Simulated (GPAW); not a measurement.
Wanted: an ASE script for a GPAW 26.7.0 run.

- Task: single point
- Functional: PBE
- Potentials or basis: GPAW PAW data sets (gpaw-data 1.2.1)
- Cutoff: 800 eV
- Basis: pw
- k mesh: 7 × 7 × 7
- Occupations: fermi-dirac, width 0.05 eV
- Spin: collinear spin, ferromagnetic start
- Starting moments: [0.0, 2.0, 2.0, 2.0, 0.0] μB
- Maxiter: 150

The structure of InCo3N lies in InCo3N.xyz:

```xyz
5
Lattice="3.8271013967 0.0000000000 0.0000000000 0.0000000000 3.8271013967 0.0000000000 0.0000000000 0.0000000000 3.8271013967" Properties=species:S:1:pos:R:3 pbc="T T T"
In    -0.0110679772      0.0123117852     -0.0469470528
Co     0.0025488495      1.9125824417      1.8873197454
Co     1.9388708012     -0.0359747531      1.9573901448
Co     1.8591675875      1.8864624747     -0.0325341890
N      1.8858118674      1.9492843441      1.9325905278
```

The cell comes from a database or a generator and needn't be the stable form of this composition.

The cell isn't the ideal one: atoms moved at random, drawn with an rms of 0.05 Å.

These files were run (other wordings do the same):

run.py

```python
from ase.dft.bandgap import bandgap
from ase.io import read, write
from ase.units import GPa
from gpaw import GPAW, PW

atoms = read('InCo3N.xyz')
atoms.set_initial_magnetic_moments([0.0, 2.0, 2.0, 2.0, 0.0])

calc = GPAW(mode=PW(800),
            xc='PBE',
            kpts={'size': (7, 7, 7), 'gamma': True},
            occupations={'name': 'fermi-dirac', 'width': 0.05},
            nbands=42,
            convergence={'density': 1e-05, 'energy': 1e-05},
            maxiter=150,
            txt='gpaw.txt')
atoms.calc = calc
energy = atoms.get_potential_energy()
forces = atoms.get_forces()
stress = atoms.get_stress()
calc.write('gs.gpw')
write('result.traj', atoms)
print(f'Energy: {energy:.6f} eV')
print('Forces (eV/A):')
print(forces.round(4))
print('Stress (GPa):', (stress / GPa).round(3))
print('Moments:', calc.get_magnetic_moments().round(3))
print('Fermi level:', round(calc.get_fermi_level(), 4), 'eV')
print(f'Gap: {bandgap(calc)[0]:.4f} eV, direct: {bandgap(calc, direct=True)[0]:.4f} eV')
```

Potentials or basis: GPAW PAW data sets (gpaw-data 1.2.1), pw.

Launch:

```console
$ OMP_NUM_THREADS=1 python run.py
```

Results of the run:

- Pressure: 5.1 GPa
- Largest force: 1.120 eV/Å
- Band gap on the k mesh: none (metal or under the smearing width)
- Net moment: 2.77 μB per cell
- Site moments: In -0.03; Co +0.93, +0.92; N +0.06 μB

Wall time 19 min on 1 thread of Arm Neoverse V1 (shared host), peak memory 1 GiB.
